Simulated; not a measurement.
## LuBi: the effect of target pressure

The system is LuBi.

```
Bi Lu
1.0
     0.00000    3.10197    3.10197
     3.10197    0.00000    3.10197
     3.10197    3.10197    0.00000
Bi Lu
1 1
Direct
  0.00000 0.00000 0.00000
  0.50000 0.50000 0.50000
```

The cell comes from a database or a generator and needn't be the stable form of this composition.

Alike in all runs:

- Program: an electronic-structure code
- Task: relaxation of cell and atoms
- Functional: PBE
- Potentials or basis: built-in PAW
- Cutoff: 420 eV (not typed: the program's choice for these potentials)
- k mesh: 8 × 8 × 8
- Occupations: fermi-dirac, width 0.05 eV
- Spin: no spin polarisation

Each run relaxes the cell or the atoms first.

One run gave: relaxed volume 29.33 Å³/atom. Which target pressure did it use?
A. 10 GPa
B. 2 GPa
C. 5 GPa
D. 30 GPa
E. 20 GPa

B.

```tsv
target pressure	relaxed volume (Å³/atom)
0 GPa	30.33
2 GPa	29.33
5 GPa	28.08
10 GPa	26.45
20 GPa	24.16
30 GPa	22.57
```

Caveats: the plane-wave basis is chosen anew once the cell has moved, so the energies of steps on either side of that aren't comparable; the volume moved by over 15 % (some runs).

Run times: 6 timed runs behind this (PBE cell relaxation; inputs of 2 atoms) took 5.3 to 8.8 s of wall time each (median 6.9 s), on 2 threads of Arm Neoverse V2. The hosts were shared, so the times are rough. The program was a development build.
